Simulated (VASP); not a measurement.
Input of a VASP 6.6.1 run:

POSCAR

```
HgS
1.0
    0.0000000000      2.9258500000      2.9258500000
    2.9258500000      0.0000000000      2.9258500000
    2.9258500000      2.9258500000      0.0000000000
Hg S
1 1
Direct
    0.0000000000      0.0000000000      0.0000000000
    0.7500000000      0.7500000000      0.7500000000
```

Contents of INCAR.step1:

```
ALGO = Normal
EDIFF = 1E-5
ENCUT = 520
GGA = PE
ISIF = 2
ISMEAR = -1
LASPH = T
LREAL = F
LWAVE = T
NBANDS = 16
NELM = 60
PREC = Accurate
SIGMA = 0.05
```

File INCAR.step2:

```
AEXX = 0.2
ALGO = Normal
EDIFF = 1E-6
ENCUT = 520
GGA = PE
HFRCUT = -1
ISIF = 2
ISMEAR = -1
ISTART = 1
LASPH = T
LCHARG = F
LHFCALC = T
LREAL = F
LWAVE = F
NBANDS = 16
NELM = 60
PREC = Accurate
PRECFOCK = Fast
SIGMA = 0.05
```

The input KPOINTS:

```
k-points
0
Gamma
  4 4 4
```

Potentials or basis: VASP PAW PBE potentials, release 64 (Hg, S).

Launch:

```sh
$ cat potpaw_PBE.64/Hg/POTCAR potpaw_PBE.64/S/POTCAR > POTCAR
$ cp INCAR.step1 INCAR
$ mpirun -np 1 vasp_std > vasp.out
$ cp INCAR.step2 INCAR
$ mpirun -np 1 vasp_std > vasp.out
```

**Question.** What does it give for the pressure?

**Answer.** 3.0 GPa.

**Question.** What does it give for the band gap on the k mesh?

**Answer.** 0.81 eV, direct.

Caveat: the k mesh is coarse (spacing up to 0.46 Å⁻¹), so the values aren't converged, least of all with exact exchange; the PAW data sets were made with another functional, which shifts forces and pressure a little; spin-orbit coupling is left out, which moves the levels of the heavy elements.

Cost: the PBE0(alpha) single point behind this (2 atoms in its input) needed 2 min of wall time on one MPI rank of AMD EPYC 9R45 (Zen 5). The host was shared, so the time is rough.
